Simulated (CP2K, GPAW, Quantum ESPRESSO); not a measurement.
MgB2: 3 runs at one level of theory

```
Mg B
1.0
     3.08500    0.00000    0.00000
    -1.54250    2.67169    0.00000
     0.00000    0.00000    3.52300
Mg B
1 2
Direct
  0.00000 0.00000 0.00000
  0.66667 0.33333 0.50000
  0.33333 0.66667 0.50000
```

Alike in all runs: task band structure; functional LDA; k mesh 10 × 10 × 8; occupations fermi-dirac, width 0.05 eV; no spin polarisation; no spin-orbit coupling. LDA stands for any of its common fits. Pressure is positive in compression and, in plane waves, holds the error of the finite cutoff.

| program and potentials | plane-wave cutoff (eV) | notes | pressure (GPa) |
| --- | --- | --- | --- |
| GPAW, the program's PAW data sets (release 1.2.1) made for this functional | 800 | - | -7.63 |
| Quantum ESPRESSO, PseudoDojo 0.4.1 SR LDA standard | 1143 | - | -7.25 |
| CP2K, GTH_POTENTIALS Mg GTH-PADE-q10, B GTH-PADE-q3; TZVP-MOLOPT-PBE-GTH basis | - | atomic basis | -6.06 |

The pressure spans -7.63 (GPAW, the program's PAW data sets (release 1.2.1) made for this functional) to -6.06 GPa (CP2K, GTH_POTENTIALS Mg GTH-PADE-q10, B GTH-PADE-q3; TZVP-MOLOPT-PBE-GTH basis). Rows in atomic bases carry the error of their basis and grid, which can be large.

The functional is the same throughout but for its coding, so the spread measures potentials, basis and numerics; runs on potential files found faulty are left out.

All three runs put the cell under tension, from -7.63 to -6.06 GPa, so LDA would shrink MgB2 below this volume, which is close to the measured one. This is the familiar overbinding of LDA: it places the energy of the inhomogeneous density of separated atoms too high by more than that of the smoother density in the solid, and so favours shorter bonds. A smaller part of the tension probably comes from the static lattice, since the zero-point motion of the light boron atoms expands the real crystal.

The sign is common to all rows, and the spread between them is small beside the tension itself, so the preference for a smaller cell does not hinge on the choice of potential or basis. Because the covalent boron sheets are stiff, the implied change in lattice parameters is modest. Contraction would probably be greater along c, where the bonding between magnesium and the boron layers is more compliant than the in-plane sigma bonds, but a single pressure cannot separate the two directions.

Wall-clock times with 3 atoms in the input: LDA band structure in Quantum ESPRESSO, 45 s on one thread of Arm Neoverse V1. The hosts were shared with other jobs. The version of Quantum ESPRESSO was 7.5.
